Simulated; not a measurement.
**Zn2PHO5: a single-point run**

Wanted: field gradients for Zn2PHO5.

Computed with an electronic-structure code (DFT, PBE, plane-wave PAW, default files, scalar-relativistic, unless a step's input says otherwise).

## Step 1: The structure to begin with

The structure is orthorhombic, space group Pnnm (No. 58). The conventional cell has a = 8.214 Å, b = 8.396 Å, c = 6.062 Å, α = 90.00°, β = 90.00°, γ = 90.00°. Zn (site symmetry 2) has 6 O at 2.05 to 2.32 Å as nearest neighbours. Zn (site symmetry m) is surrounded by 5 O at 2.02 to 2.08 Å. H (site symmetry m) has 1 O at 0.98 Å as nearest neighbours. P (site symmetry m) has 4 O at 1.56 to 1.57 Å as nearest neighbours. O (site symmetry m) has 1 H at 0.98 Å as nearest neighbours. O (site symmetry 1) is surrounded by 1 P at 1.56 Å and 1 Zn at 2.08 Å. O (site symmetry m) is surrounded by 1 P at 1.57 Å and 2 Zn at 2.06 to 2.07 Å. Around O (site symmetry m) lie 1 P at 1.57 Å and 2 Zn at 2.08 Å.

Coordinates:

```
Zn H P O
1.0
     8.21356    0.00000    0.00000
     0.00000    8.39598    0.00000
     0.00000    0.00000    6.06249
Zn H P O
8 4 4 20
Direct
  0.00000 0.50000 0.75278
  0.50000 0.00000 0.74722
  0.00000 0.50000 0.24722
  0.50000 0.00000 0.25278
  0.13560 0.86320 0.00000
  0.86440 0.13680 0.00000
  0.63560 0.63680 0.50000
  0.36440 0.36320 0.50000
  0.22454 0.57863 0.00000
  0.77546 0.42137 0.00000
  0.72454 0.92137 0.50000
  0.27547 0.07863 0.50000
  0.24968 0.73919 0.50000
  0.75032 0.26081 0.50000
  0.74968 0.76081 0.00000
  0.25032 0.23919 0.00000
  0.11492 0.62367 0.00000
  0.88508 0.37633 0.00000
  0.61492 0.87633 0.50000
  0.38508 0.12367 0.50000
  0.73370 0.15303 0.70768
  0.26630 0.84697 0.70768
  0.23370 0.34697 0.79232
  0.76630 0.65303 0.79232
  0.11375 0.10908 0.00000
  0.88625 0.89092 0.00000
  0.61375 0.39092 0.50000
  0.38625 0.60908 0.50000
  0.41635 0.14699 0.00000
  0.58365 0.85301 0.00000
  0.91635 0.35301 0.50000
  0.08365 0.64699 0.50000
  0.23370 0.34697 0.20768
  0.76630 0.65303 0.20768
  0.73370 0.15303 0.29232
  0.26630 0.84697 0.29232
```

## Step 2: The calculation

input.yaml

```yaml
crystal:
  lattice:
    - [8.213562, 0.0, 0.0]
    - [0.0, 8.395985, 0.0]
    - [0.0, 0.0, 6.062492]
  atoms:
    - { symbol: Zn, position: [0.0, 0.5, 0.752782] }
    - { symbol: Zn, position: [0.5, 0.0, 0.747218] }
    - { symbol: Zn, position: [0.0, 0.5, 0.247218] }
    - { symbol: Zn, position: [0.5, 0.0, 0.252782] }
    - { symbol: Zn, position: [0.135597, 0.863196, 0.0] }
    - { symbol: Zn, position: [0.864403, 0.136804, 0.0] }
    - { symbol: Zn, position: [0.635597, 0.636804, 0.5] }
    - { symbol: Zn, position: [0.364403, 0.363196, 0.5] }
    - { symbol: H, position: [0.224535, 0.578633, 0.0] }
    - { symbol: H, position: [0.775465, 0.421367, 0.0] }
    - { symbol: H, position: [0.724535, 0.921367, 0.5] }
    - { symbol: H, position: [0.275465, 0.078633, 0.5] }
    - { symbol: P, position: [0.249676, 0.739188, 0.5] }
    - { symbol: P, position: [0.750324, 0.260812, 0.5] }
    - { symbol: P, position: [0.749676, 0.760812, 0.0] }
    - { symbol: P, position: [0.250324, 0.239188, 0.0] }
    - { symbol: O, position: [0.114922, 0.623666, 0.0] }
    - { symbol: O, position: [0.885078, 0.376334, 0.0] }
    - { symbol: O, position: [0.614922, 0.876334, 0.5] }
    - { symbol: O, position: [0.385078, 0.123666, 0.5] }
    - { symbol: O, position: [0.733696, 0.153032, 0.707683] }
    - { symbol: O, position: [0.266304, 0.846968, 0.707683] }
    - { symbol: O, position: [0.233696, 0.346968, 0.792317] }
    - { symbol: O, position: [0.766304, 0.653032, 0.792317] }
    - { symbol: O, position: [0.113754, 0.109077, 0.0] }
    - { symbol: O, position: [0.886246, 0.890923, 0.0] }
    - { symbol: O, position: [0.613754, 0.390923, 0.5] }
    - { symbol: O, position: [0.386246, 0.609077, 0.5] }
    - { symbol: O, position: [0.416354, 0.146989, 0.0] }
    - { symbol: O, position: [0.583646, 0.853011, 0.0] }
    - { symbol: O, position: [0.916354, 0.353011, 0.5] }
    - { symbol: O, position: [0.083646, 0.646989, 0.5] }
    - { symbol: O, position: [0.233696, 0.346968, 0.207683] }
    - { symbol: O, position: [0.766304, 0.653032, 0.207683] }
    - { symbol: O, position: [0.733696, 0.153032, 0.292317] }
    - { symbol: O, position: [0.266304, 0.846968, 0.292317] }
kpoints:
  mp_grid: { grid: [3, 3, 4] }
scf:
  occupations: { method: fermi_dirac, width: 0.02 }
  max_iter: 50
hamiltonian:
  xc: pbe
  pseudopotentials: { kind: paw }
output:
  forces: true
  stress: true
  populations: true
  efg:
    quadrupole_moments_barn: { Zn: 0.122, H: 0.00285783, O: -0.02558 }
    contact_densities: true
magnetization:
  spin_polarized: true
  initial_magnetization: 7
```

Run with:

```bash
dft run input.yaml --threads 1 --pin off --max-ram 3072MiB --backend cpu --events-out ev --progress --plain --runs-dir out
```

Standard output, cut to the lines that bear on the results:

```text
Warning: RAYON_NUM_THREADS=1 ignored (pool sized by the plan → 1); use --threads N
[...]
Pseudopotentials: kind: paw
Pseudopotential: Zn, paw, valence charge 12, recommended cutoff 420 eV (normal), Zn.paw
Pseudopotential: H, paw, valence charge 1, recommended cutoff 420 eV (normal), H.paw
Pseudopotential: P, paw, valence charge 5, recommended cutoff 420 eV (normal), P.paw
Pseudopotential: O, paw, valence charge 6, recommended cutoff 420 eV (normal), O.paw
Functional definition: PBE
[...]
Crystal: 36 atoms, lattice volume = 418.075 Å³
Basis set: ecut = 420 eV, 8143 PW (Γ), exchange–correlation on 120×120×90 points (8 copies of the dense FFT grid, shifted against one another)
Bands: 160, of which v1, the nominal top of the filled ones, is band 120 counted from 1 (119 counted from 0)
Symmetry: 8 space group operations
Space group: Pnnm (ITA 58), of the structure as read, at distance tolerance 7.5e-5 Å
Magnetic group: BNS 58.393 (UNI 491), of the structure as read, at distance tolerance 7.5e-5 Å
k-points: 12 of 36
[...]
Starting moments: Σ|m| = 7 μB on 36 of 36 sites
[...]
SCF iter   1: F=—  HF=-40996.191808 eV  |F-HF|=—  |Δ(HF+E_count)|=         —  Δρ=7.17e-2 (↑4.95e-2 ↓7.17e-2)  dr2=4.88e1  dr2_m=1.58e0  M=7.000 μB ∫|m|=7.015 μB  β_m=1.00  ethr=3.10e-3  ⟨swp⟩=7.1  Hψ=18020  notcnv=0  defer=169
[...]
spin=Collinear: Kerker preconditioning applied to the charge; magnetization (m = ρ↑ − ρ↓) channel mixes plain (no charge-response kernel on spin).
[...]
WARN: the starting moments were not kept: the SCF closed with an absolute magnetisation of 1.1e-5 μB, where they sum to 7 μB in size (36 sites). That is at most 0.1 of that sum. Measured as dr2_m measures the in/out step, that magnetisation stands 5.3e-12 eV from none, at or under the [...]
            electrostatic potential = -620.779183 V   contact ρ = 2156.303881 e/Å³   contact ρ_s (e/Å³): all electrons -0.000003, valence -0.000004
[...]
            electrostatic potential = -620.779183 V   contact ρ = 2156.303881 e/Å³   contact ρ_s (e/Å³): all electrons -0.000003, valence -0.000004
--- Band table (eV; the first three rows and the last of 24) ---
[...]
--- Löwdin populations: 36 sites ---
  site symbol       q [e]    m [muB]
     0     Zn     10.5296     0.0000
     1     Zn     10.5296     0.0000
     2     Zn     10.5296     0.0000
     3     Zn     10.5296     0.0000
     4     Zn     10.4997     0.0000
     5     Zn     10.4997     0.0000
     6     Zn     10.4997     0.0000
     7     Zn     10.4997     0.0000
     8      H      0.6054    -0.0000
     9      H      0.6054    -0.0000
    10      H      0.6054    -0.0000
    11      H      0.6054    -0.0000
    12      P      2.8715     0.0000
    13      P      2.8715     0.0000
    14      P      2.8715     0.0000
    15      P      2.8715     0.0000
    16      O      6.9753     0.0000
    17      O      6.9753     0.0000
    18      O      6.9753     0.0000
    19      O      6.9753     0.0000
    20      O      6.9538    -0.0000
    21      O      6.9538    -0.0000
    22      O      6.9538    -0.0000
    23      O      6.9538    -0.0000
    24      O      6.9744    -0.0000
    25      O      6.9744    -0.0000
    26      O      6.9744    -0.0000
    27      O      6.9744    -0.0000
    28      O      6.9556    -0.0000
    29      O      6.9556    -0.0000
    30      O      6.9556    -0.0000
    31      O      6.9556    -0.0000
    32      O      6.9538    -0.0000
    33      O      6.9538    -0.0000
    34      O      6.9538    -0.0000
    35      O      6.9538    -0.0000
  spilling = 0.011349 (of n_electrons = 240.000000)
```

Run time: 2.5 min. Hardware: 1 thread of Intel Xeon 6975P-C (Granite Rapids), shared host; peak memory 1.7 GiB.

## Step 3: Can this be trusted?

This run ends as converged, with warnings (seeded moment not kept). Its log warns: «the starting moments were not kept: the SCF closed with an absolute magnetisation of 1.1e-5 μB, where they sum to 7 μB in size (36 sites) ...»

The suspect setting: magnetization.spin_polarized is true; magnetization.initial_magnetization is 7. What could go wrong: unrealistic starting moment. The run ends with a total moment of 0.00 μB. The run converged, but that does not make its result sound.

The test: delete magnetization.spin_polarized and magnetization.initial_magnetization (the default then holds).

## Step 4: Second run, to compare

Besides the cure, the input differs in scf.max_iter.

input.yaml: that of step 2 with these lines changed.

```diff
@@ -46,3 +46,2 @@
   occupations: { method: fermi_dirac, width: 0.02 }
-  max_iter: 50
 hamiltonian:
@@ -57,4 +56 @@
     contact_densities: true
-magnetization:
-  spin_polarized: true
-  initial_magnetization: 7
```

Run with:

```bash
dft run input.yaml --threads 1 --pin off --max-ram 3072MiB --backend cpu --events-out ev --progress --plain --runs-dir out
```

The main lines of its log:

```text
[...]
Basis set: ecut = 420 eV, 8143 PW (Γ), exchange–correlation on 120×120×90 points (8 copies of the dense FFT grid, shifted against one another)
[...]
k-points: 12 of 36
[...]
SCF iter   1: F=—  HF=-40999.456441 eV  |F-HF|=—  |Δ(HF+E_count)|=         —  Δρ=2.22e-3  dr2=1.74e-2  ethr=1.77e-3  ⟨swp⟩=7.2  Hψ=8590  notcnv=0  defer=214
preconditioner: auto → Resta (q_TF=auto, 2.487 Å⁻¹)  ε∞=4.7  [insulator: Δε(μ)=3.090 eV  Ē_g=14.720 eV  σ=0.020 eV  W_gap=1.00  n_scr=108 (ndim 8)  ℏωp=28.1 eV  f_vac=0.152  D(μ)=0.00/eV (n_scr^D=0)  ε∞_Penn≈4.7]
SCF iter   2: F=—  HF=-40999.453252 eV  |F-HF|=—  |Δ(HF+E_count)|=   3.19e-3  Δρ=1.10e-3  dr2=4.57e-3  ethr=7.27e-6  ⟨swp⟩=3.0  Hψ=3997  notcnv=0  defer=363
[...]
SCF iter   8: F=—  HF=-40999.453741 eV  |F-HF|=—  |Δ(HF+E_count)|=   2.20e-7  Δρ=1.22e-5  dr2=5.29e-7  ethr=5.58e-10  ⟨swp⟩=2.1  Hψ=2855  notcnv=0  defer=363
SCF iter   9: F=-40999.453741 eV  HF=-40999.453741 eV  |F-HF|=6.59e-9  |Δ(HF+E_count)|=   1.21e-7  Δρ=2.77e-6  dr2=4.95e-8  ethr=4.17e-11  ⟨swp⟩=13.9  Hψ=11898  notcnv=0
[...]
SCF converged after 9 iterations
Free energy (F): -40999.453741 eV
[...]
E sigma→0 (E₀):  -40999.453741 eV
Fermi energy:    5.985858 eV
[...]
  P = ⅓ Tr σ = -0.0789 GPa (-0.789 kbar)
[...]
```

Wall time 53 s (1 thread of Intel Xeon 6975P-C (Granite Rapids), shared host); peak memory 1.1 GiB.

Site by site (atoms counted from 1):

| site | atoms | first shell | V_zz (10²¹ V/m²) | η | C_Q (MHz) |
| --- | --- | --- | --- | --- | --- |
| Zn1 | 1, 2, 3, 4 | 2 H at 2.47 Å, 6 O at 2.05–2.32 Å | 7.50 | 0.03 | 22.1 (⁶⁷Zn) |
| Zn5 | 5, 6, 7, 8 | 1 H at 2.50 Å, 5 O at 2.02–2.08 Å | -4.75 | 0.14 | -14.0 (⁶⁷Zn) |
| H | 9, 10, 11, 12 | 1 O at 0.98 Å; also 2 O at 2.32 Å | 4.00 | 0.02 | 0.276 (²H) |
| P | 13, 14, 15, 16 | 4 O at 1.56–1.57 Å | 1.10 | 0.20 | – |
| O17 | 17, 18, 19, 20 | 1 H at 0.98 Å, 3 Zn at 2.02–2.05 Å | 9.96 | 0.25 | -6.16 (¹⁷O) |
| O21 | 21, 22, 23, 24, … | 1 H at 2.32 Å, 1 P at 1.56 Å, 2 Zn at 2.08–2.32 Å | 10.13 | 0.60 | -6.27 (¹⁷O) |
| O25 | 25, 26, 27, 28 | 1 P at 1.57 Å, 2 Zn at 2.06–2.07 Å | 9.51 | 0.74 | -5.88 (¹⁷O) |
| O29 | 29, 30, 31, 32 | 1 P at 1.57 Å, 2 Zn at 2.08 Å; also 1 Zn at 3.32 Å | 9.80 | 0.53 | -6.06 (¹⁷O) |

Conventions: |V_zz| ≥ |V_yy| ≥ |V_xx|, η = (V_xx − V_yy)/V_zz, C_Q = eQV_zz/h. Nuclear quadrupole moments: year-2017 set (Pyykkö). A dash under C_Q marks elements without a common quadrupolar isotope.

```tsv
run	ending	energy change	pressure (GPa)	gap (eV)	force (eV/Å)	cycles	time
first try	converged	0.0 meV/atom	-0.1	3.09	0.12	18	2.5 min
second try	converged	0	-0.1	3.09	0.12	9	53 s
```

## Step 5: Outcome

```
                           quantity                                         value
                          first try                      converged, 18 SCF cycles
                 setting under test  spin_polarized true, initial_magnetization 7
                         second try                       converged, 9 SCF cycles
energy (zero set by the potentials)                                -40999.4537 eV
                           pressure                                     -0.08 GPa
                    gap on the mesh                                       3.09 eV
                      largest force                                    0.120 eV/Å
               largest V_zz in size                      10.13 × 10²¹ V/m² at O21
```

What this shows: Both runs end at the same energy: the doubtful setting did not spoil the result here, but it cost 18 cycles against 9. The largest force in the second run is 0.120 eV/Å, so the atoms are not at their relaxed places.

These are semilocal Kohn-Sham gaps, which aren't the measured quantity. Such gaps usually fall short of the measured ones.
